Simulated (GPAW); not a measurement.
BaO: single point with PBE

BaO:

```xyz
2
Lattice="0.0000 2.7500 2.7500 2.7500 0.0000 2.7500 2.7500 2.7500 0.0000" Properties=species:S:1:pos:R:3 pbc="T T T"
Ba    0.0000    0.0000    0.0000
O     2.7500    2.7500    2.7500
```

```
Program             : GPAW 26.7.0
Task                : single point
Functional          : PBE
Potentials or basis : GPAW PAW data sets (gpaw-data 1.2.1)
Cutoff              : 600 eV
Basis               : pw
k mesh              : 7 × 7 × 7
Occupations         : fermi-dirac, width 0.05 eV
Spin                : no spin polarisation
Maxiter             : 120
Convergence         : default
```

```json
{
 "Pressure": "2.1 GPa",
 "Band gap on the k mesh": "2.06 eV, indirect (least direct gap 2.24 eV)"
}
```

Levels at points of the mesh, in eV from the valence-band top:
```
           k point  band 6  band 7  band 8  band 9  band 10  band 11
(0.00, 0.00, 0.00)   -0.38   -0.38   -0.38    3.71     4.74     4.74
```

Run time: 12 s on 1 thread of Arm Neoverse V1, on a shared host, peak memory 0.15 GiB.

Caveat: the cutoff is short for stress and forces, so pressures can be off by a GPa or more; spin-orbit coupling is left out, which moves the levels of the heavy elements; an odd mesh through Γ misses points on the zone boundary, where band edges often lie.
